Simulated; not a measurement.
The system is Mg3Fe.

```xyz
4
Lattice="2.9334 0.0000 0.0000 0.0000 4.6696 0.0000 0.0000 0.0000 5.1488" Properties=species:S:1:pos:R:3 pbc="T T T"
Fe    0.0000    0.0000    0.8177
Mg    0.0000    2.3348    4.4169
Mg    1.4667    2.3348    1.6485
Mg    1.4667    0.0000    3.4146
```

The cell comes from a database or a generator and needn't be the stable form of this composition.

- Program: an electronic-structure code
- Task: relaxation of cell and atoms
- Functional: PBE
- Potentials or basis: built-in PAW
- Cutoff: 420 eV (not typed: the program's choice for these potentials)
- k mesh: 7 × 5 × 4
- Occupations: fermi-dirac, width 0.05 eV
- Spin: collinear spin, ferromagnetic start
- Starting moments: [3.0, 0.0, 0.0, 0.0] μB
- Hubbard terms: Fe d U = 5 eV

At the start: volume 17.63 Å³/atom.

Q: How do energy, volume and symmetry change on relaxing?

A: It ends after 16 steps and the volume is 20.35 Å³/atom (+15.4 %); space group P2 (No. 3, to 0.05 Å); moment 3.01 μB per cell.

The path:
```tsv
step	energy change (eV)	largest force (eV/Å)	volume (Å³)
1	0.0000	0.6049	70.53
2	-0.2876	0.0830	80.64
3	-0.2902	0.0292	81.16
4	-0.2908	0.0010	81.19
5	-0.2908	0.0068	81.33
6	-0.2908	0.0009	81.26
7	-0.2934	0.0009	81.26
8	-0.2935	0.0001	81.39
9	-0.2935	0.0001	81.39
10	-0.3030	0.0539	81.39
11	-0.3108	0.0228	81.37
12	-0.3113	0.0321	81.42
13	-0.3119	0.0205	81.46
14	-0.3120	0.0008	81.41
15	-0.3120	0.0008	81.41
16	-0.3120	0.0008	81.41
```

Final structure:
```yaml
crystal:
  lattice:
    - [3.10955, -0.04329, 0.00000]
    - [-0.06892, 4.88006, 0.00000]
    - [0.00000, 0.00000, 5.36567]
  atoms:
    - { symbol: Fe, position: [0.00000, 0.00000, 0.17245] }
    - { symbol: Mg, position: [0.00000, 0.50000, 0.84031] }
    - { symbol: Mg, position: [0.50000, 0.50000, 0.32104] }
    - { symbol: Mg, position: [0.50000, 0.00000, 0.66620] }
```

Caveat: the magnetic or orbital state may not be the lowest; the volume moved by over 15 %; the plane-wave basis is chosen anew once the cell has moved, so the energies of steps on either side of that aren't comparable; the U is typed as a test and isn't derived for this compound.

Run time: the PBE+U cell relaxation behind this (4 atoms in its input) took 6.6 min on 2 threads of Arm Neoverse V1, with a peak memory of 1.1 GiB. Command: `dft run input.yaml --threads 2 --pin off --max-ram 5632MiB --backend cpu --events-out ev --progress --plain --runs-dir out`. The host was shared with other jobs. The program was a development build.
